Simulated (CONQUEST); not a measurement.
# CaGe2Pd2 (I4/mmm) in CONQUEST: reference runs

How does CaGe2Pd2 come out in PBE? The cell is run as given and disturbed.

All numbers are computed with CONQUEST 1.3; they aren't measurements. Logs are shortened: lines on timing, memory, paths and dates and some standing lists are left out, and cuts for length are marked.

**1. The structure**

Symmetry: I4/mmm, No. 139, tetragonal system. The conventional cell has a = 4.309 Å, b = 4.309 Å, c = 10.112 Å, α = 90.00°, β = 90.00°, γ = 90.00°. Pd (site symmetry -4m2) has 4 Ge at 2.50 Å as nearest neighbours. Around Ge (site symmetry 4mm) lie 1 Ge at 2.50 Å and 4 Pd at 2.50 Å. Around Ca (site symmetry 4/mmm) lie 8 Ge at 3.29 Å and 8 Pd at 3.32 Å.

The cell is a database's computed one.

**2. Single point, PBE**

Input file Conquest_input:

```
IO.Title CaGe2Pd2
IO.Coordinates coords.dat
IO.FractionalAtomicCoords T
IO.Iprint 2
IO.Iprint_init 1
General.NumberOfSpecies 3
General.PseudopotentialType hamann
AtomMove.TypeOfRun static
AtomMove.FullStress T
Grid.GridCutoff 120
DM.SolutionMethod diagon
Diag.MPMesh T
Diag.GammaCentred T
Diag.MPMeshX 6
Diag.MPMeshY 6
Diag.MPMeshZ 3
Diag.kT 0.00183747
minE.SCTolerance 1e-6
SC.MaxIters 100
IO.AtomChargeOutput T
IO.DumpChargeDensity T
IO.DumpESPot T
%block ChemicalSpeciesLabel
1 106.420 Pd
2 72.610 Ge
3 40.080 Ca
%endblock
```

Input file coords.dat:

```
    8.1431338618     0.0000000000     0.0000000000
    0.0000000000     8.1431338618     0.0000000000
    0.0000000000     0.0000000000    19.1091091994
10
  0.0000000000   0.5000000000   0.7500000000 1 T T T
  0.5000000000   0.0000000000   0.2500000000 1 T T T
  0.0000000000   0.5000000000   0.2500000000 1 T T T
  0.5000000000   0.0000000000   0.7500000000 1 T T T
  0.0000000000   0.0000000000   0.6237858000 2 T T T
  0.5000000000   0.5000000000   0.1237858000 2 T T T
  0.0000000000   0.0000000000   0.3762142000 2 T T T
  0.5000000000   0.5000000000   0.8762142000 2 T T T
  0.0000000000   0.0000000000   0.0000000000 3 T T T
  0.5000000000   0.5000000000   0.5000000000 3 T T T
```

Potentials or basis: PseudoDojo NC PBE, DZP, grid cutoff 120 Ha.

Command:

```console
OMP_NUM_THREADS=1 Conquest
```

Output:

```text
Simulation cell dimensions:     8.1431 a0 x     8.1431 a0 x    19.1091 a0

      Atomic coordinates (a0)
         Atom         X         Y         Z  Species
            1    0.0000    4.0716   14.3318        1
            2    4.0716    0.0000    4.7773        1
            3    0.0000    4.0716    4.7773        1
            4    4.0716    0.0000   14.3318        1
            5    0.0000    0.0000   11.9200        2
            6    4.0716    4.0716    2.3654        2
            7    0.0000    0.0000    7.1891        2
            8    4.0716    4.0716   16.7437        2
            9    0.0000    0.0000    0.0000        3
           10    4.0716    4.0716    9.5546        3

         Monkhorst-Pack mesh:   6 x   6 x   3 gamma-centred
        This calculation includes non-local pseudopotentials,
         with a maximum core radius of      9.72104605

    Job title: CaGe2Pd2
    Job to be run: static calculation

[... 5 lines left out ...]
      Using Fermi-Dirac smearing

    Integration grid size:     48 x   48 x   96

    Integration grid spacing:  0.170 a0 x 0.170 a0 x 0.199 a0

    Number of species:  3
    --------------------------------------------------------
    |   #  mass (au)  Charge (e)  SF Rad (a0)  NSF  Label  |
    --------------------------------------------------------
    |   1    106.420      18.000        7.763   19  Pd     |
    |   2     72.610      14.000        7.365   18  Ge     |
    |   3     40.080      10.000        9.953   14  Ca     |
    --------------------------------------------------------
          SCF tolerance:                 0.00000100
          SCF iterations:               100

    The functional used will be GGA PBE96

           radial cut-off to be used is taken to be max PAO cut-off radius for this species:    7.492897

           greatest ang. mom. for making density from PAOs:  2

           radial cut-off to be used is taken to be max PAO cut-off radius for this species:    7.094792

           greatest ang. mom. for making density from PAOs:  2

           radial cut-off to be used is taken to be max PAO cut-off radius for this species:    9.721046

           greatest ang. mom. for making density from PAOs:  2
    Minimum blocs/proc is     3456. Maximum blocs/proc is     3456
    set_atom_dens: In set_atomic_density, electrons :     148.000000000000
 matrix_size & matrix_size_padH =          176         176

    Screened ion int: energy:    -777.114633324418 Ha

    new_SC_potl: Starting.  Tolerance:  0.10000E-05

    PulayMixSC: Starting Pulay mixing, A_up =  0.500 A_dn =  0.500
    PulayMixSC: Spin non-polarised calculation.
          Harris-Foulkes Energy            :      -976.933395357707127 Ha
          GroundState Energy (E-(1/2)TS)   :      -976.934443492691798 Ha
          Free Energy (E-TS)               :      -976.935491627676470 Ha
          DFT Total Energy                 :      -976.695716772493256 Ha
          Total number of electrons        :       148.000000000011113
    PulayMixSC: Pulay iteration     1 residual:              0.14839E-02
          Harris-Foulkes Energy            :      -976.966977778754199 Ha
          GroundState Energy (E-(1/2)TS)   :      -976.967720716939084 Ha
          Free Energy (E-TS)               :      -976.968463655123969 Ha
          DFT Total Energy                 :      -976.570549376304143 Ha
          Total number of electrons        :       148.000076819763905
    PulayMixSC: Pulay iteration     2 residual:              0.13976E-02
          Harris-Foulkes Energy            :      -976.876787421217841 Ha
          GroundState Energy (E-(1/2)TS)   :      -976.877759602301126 Ha
          Free Energy (E-TS)               :      -976.878731783384296 Ha
          DFT Total Energy                 :      -976.861883521524760 Ha
          Total number of electrons        :       148.000095636490528
    PulayMixSC: Pulay iteration     3 residual:              0.34906E-03
          Harris-Foulkes Energy            :      -976.873808949750583 Ha
          GroundState Energy (E-(1/2)TS)   :      -976.874653119851132 Ha
          Free Energy (E-TS)               :      -976.875497289951682 Ha
          DFT Total Energy                 :      -976.873111343171900 Ha
          Total number of electrons        :       148.000133981979701
    PulayMixSC: Pulay iteration     4 residual:              0.79015E-04
          Harris-Foulkes Energy            :      -976.873590379334246 Ha
          GroundState Energy (E-(1/2)TS)   :      -976.874474658491863 Ha
          Free Energy (E-TS)               :      -976.875358937649480 Ha
          DFT Total Energy                 :      -976.873550950825575 Ha
          Total number of electrons        :       148.000147545866753
    PulayMixSC: Pulay iteration     5 residual:              0.21108E-04
          Harris-Foulkes Energy            :      -976.873602140107550 Ha
          GroundState Energy (E-(1/2)TS)   :      -976.874477582685472 Ha
          Free Energy (E-TS)               :      -976.875353025263280 Ha
          DFT Total Energy                 :      -976.873591752287666 Ha
          Total number of electrons        :       148.000150850809064
    PulayMixSC: Pulay iteration     6 residual:              0.79994E-05
          Harris-Foulkes Energy            :      -976.873592816221048 Ha
          GroundState Energy (E-(1/2)TS)   :      -976.874472045043831 Ha
          Free Energy (E-TS)               :      -976.875351273866499 Ha
          DFT Total Energy                 :      -976.873591956935343 Ha
          Total number of electrons        :       148.000151537637265
    PulayMixSC: Pulay iteration     7 residual:              0.21062E-05
          Harris-Foulkes Energy            :      -976.873594015345816 Ha
          GroundState Energy (E-(1/2)TS)   :      -976.874472446165782 Ha
          Free Energy (E-TS)               :      -976.875350876985635 Ha
          DFT Total Energy                 :      -976.873594012063677 Ha
          Total number of electrons        :       148.000151767092319
    PulayMixSC: Pulay iteration     8 residual:              0.24977E-06
    PulayMixSC: Reached SCF tolerance of  0.24977E-06 after      8 iterations
      | Number of electrons      =       148.000152
      |* band energy as 2Tr[K.H] =      -160.222424295833036 Ha
      |  screened ion-ion energy =      -777.114633324418378 Ha
      |  Ha correction           =         4.860481074154868 Ha
      |  XC correction           =       -44.397023978973046 Ha
      | GS Energy as E-(1/2)TS   =      -976.874472446165782 Ha
      | Free Energy as E-TS      =      -976.875350876985635 Ha
      |* Harris-Foulkes energy   =      -976.873594015345816 Ha
      |* DFT total energy        =      -976.873594012063677 Ha
      |  estimated accuracy      =        -0.000000003282139 Ha

    force: Forces on atoms (Ha/a0)
    force:  Atom   X              Y              Z
    force:     1   0.0000000000  -0.0000000000   0.0000000000
    force:     2  -0.0000000000   0.0000000000  -0.0000000000
    force:     3  -0.0000000000   0.0000000000  -0.0000000000
    force:     4   0.0000000000  -0.0000000000   0.0000000000
    force:     5   0.0000000000   0.0000000000  -0.0049037735
    force:     6   0.0000000000   0.0000000000  -0.0049037667
    force:     7  -0.0000000000   0.0000000000   0.0049037666
    force:     8  -0.0000000000  -0.0000000000   0.0049037735
    force:     9  -0.0000000000  -0.0000000000   0.0000000080
    force:    10   0.0000000000   0.0000000000  -0.0000000080

    force: Maximum force :        0.00490377(Ha/a0) on atom         8 in z direction
    force: Force Residual:        0.00310142 Ha/a0
    force: Total stress:         -4.80310487     0.00000000    -0.00000000 GPa
                             0.00000000    -4.80310487     0.00000000
                             0.00000000     0.00000000    -4.03917013
    force: Average pressure:      4.54845995 GPa

    force: Finished force
    get_E_and_F: Change in energy during last step of electronic optimisation: -0.11991E-05

    BIBLIOGRAPHY: Please consider citing the following references in the conquest.bib file

    CONQUEST:         Bowler2002pt, Miyazaki2004, Nakata2020
    Basis:            Bowler2019
    DM:               Bowler:2006xr
    Pseudopotentials: Hamann2013, Bowler2019
    XC functional:    Perdew1996
```

Wall time 4 min (1 thread of AMD EPYC 9B14 (Zen 4), shared host); peak memory 2.6 GiB.

What came out:

```yaml
Free_energy: -26582.1325 eV
Pressure: 4.5 GPa
Largest_force: 0.252 eV/Å
Band_gap_on_the_k_mesh: none (metal or under the smearing width)
Mulliken_charges: Pd -0.31; Ge -0.21; Ca +1.04 e
```

Forces on the atoms (eV/Å):
```
Pd   0.000  0.000  0.000
Pd   0.000  0.000  0.000
Pd   0.000  0.000  0.000
Pd   0.000  0.000  0.000
Ge   0.000  0.000 -0.252
Ge   0.000  0.000 -0.252
Ge   0.000  0.000  0.252
Ge   0.000  0.000  0.252
Ca   0.000  0.000  0.000
Ca   0.000  0.000  0.000
```

Stress tensor (GPa, compression positive):
```
4.80 0.00 0.00
0.00 4.80 0.00
0.00 0.00 4.04
```

Levels at points of the mesh, in eV from the Fermi level:
```
           k point  band 71  band 72  band 73  band 74  band 75  band 76  band 77  band 78
(0.00, 0.00, 0.00)    -1.05    -0.62    -0.62     1.10     1.18     1.63     1.85     1.85
(0.00, 0.50, 0.00)    -0.32    -0.32     0.02     0.02     0.39     0.39     2.37     2.37
(0.50, 0.00, 0.00)    -0.32    -0.32     0.02     0.02     0.39     0.39     2.37     2.37
(0.50, 0.50, 0.00)    -1.81    -1.81    -0.90    -0.90    -0.52    -0.52    -0.36    -0.36
```

Caveat: Mulliken charges move with the basis; the box holds several primitive cells, so bands are folded and the points are those of the box's own zone; the basis of atomic orbitals isn't converged, which shifts pressures, moduli and gaps.

**3. Single point, PBE (atoms moved at random, drawn with an rms of 0.05 Å)**

Conquest_input, as its differences from that of step 2:

```diff
@@ -20,4 +20,2 @@
 IO.AtomChargeOutput T
-IO.DumpChargeDensity T
-IO.DumpESPot T
 %block ChemicalSpeciesLabel
```

Input file coords.dat:

```
    8.1431338618     0.0000000000     0.0000000000
    0.0000000000     8.1431338618     0.0000000000
    0.0000000000     0.0000000000    19.1091091994
10
  0.0048770000   0.4977710000   0.7469270000 1 T T T
  0.5048770000   0.9977710000   0.2469270000 1 T T T
  0.4897630000   0.0089870000   0.7531240000 1 T T T
  0.9897630000   0.5089870000   0.2531240000 1 T T T
  0.4938135000   0.5045975000   0.1223315000 2 T T T
  0.9938135000   0.0045975000   0.6223315000 2 T T T
  0.0082265000   0.0059685000   0.3738685000 2 T T T
  0.5082265000   0.5059685000   0.8738685000 2 T T T
  0.4957575000   0.4991465000   0.4993345000 3 T T T
  0.9957575000   0.9991465000   0.9993345000 3 T T T
```

Potentials or basis: PseudoDojo NC PBE, DZP, grid cutoff 120 Ha.

Command:

```console
OMP_NUM_THREADS=1 Conquest
```

Wall time 4.3 min (1 thread of AMD EPYC 9B14 (Zen 4), shared host); peak memory 2.6 GiB.

The run converged. Its results:

```yaml
Free_energy: -26582.0892 eV
Pressure: 4.7 GPa
Largest_force: 0.445 eV/Å
Band_gap_on_the_k_mesh: none (metal or under the smearing width)
Mulliken_charges: Pd -0.31; Ge -0.21; Ca +1.04 e
```

Forces in eV/Å, atoms in the order of the input:
```
Pd   0.015  0.279  0.043
Pd   0.015  0.279  0.043
Pd   0.172 -0.176 -0.260
Pd   0.172 -0.176 -0.260
Ge  -0.097 -0.249 -0.224
Ge  -0.097 -0.249 -0.224
Ge  -0.154  0.075  0.411
Ge  -0.154  0.075  0.411
Ca   0.062  0.075  0.011
Ca   0.062  0.075  0.011
```

Stress tensor (GPa, compression positive):
```
 4.40 -0.05  0.09
-0.05  5.73  0.60
 0.09  0.60  3.95
```

Levels at points of the mesh, in eV from the Fermi level:
```tsv
k point	band 70	band 71	band 72	band 73	band 74	band 75	band 76	band 77	band 78	band 79
(0.00, 0.00, 0.00)	-1.07	-1.05	-0.64	-0.63	1.09	1.18	1.63	1.84	1.89	3.04
(0.00, 0.50, 0.00)	-2.81	-0.29	-0.29	-0.01	-0.01	0.38	0.38	2.33	2.33	3.37
(0.50, 0.00, 0.00)	-2.77	-0.37	-0.37	0.05	0.05	0.42	0.42	2.36	2.36	3.40
(0.50, 0.50, 0.00)	-2.56	-1.81	-1.79	-0.92	-0.91	-0.57	-0.56	-0.35	-0.34	3.00
```

Caveat: Mulliken charges move with the basis; the box holds several primitive cells, so bands are folded and the points are those of the box's own zone; the basis of atomic orbitals isn't converged, which shifts pressures, moduli and gaps.
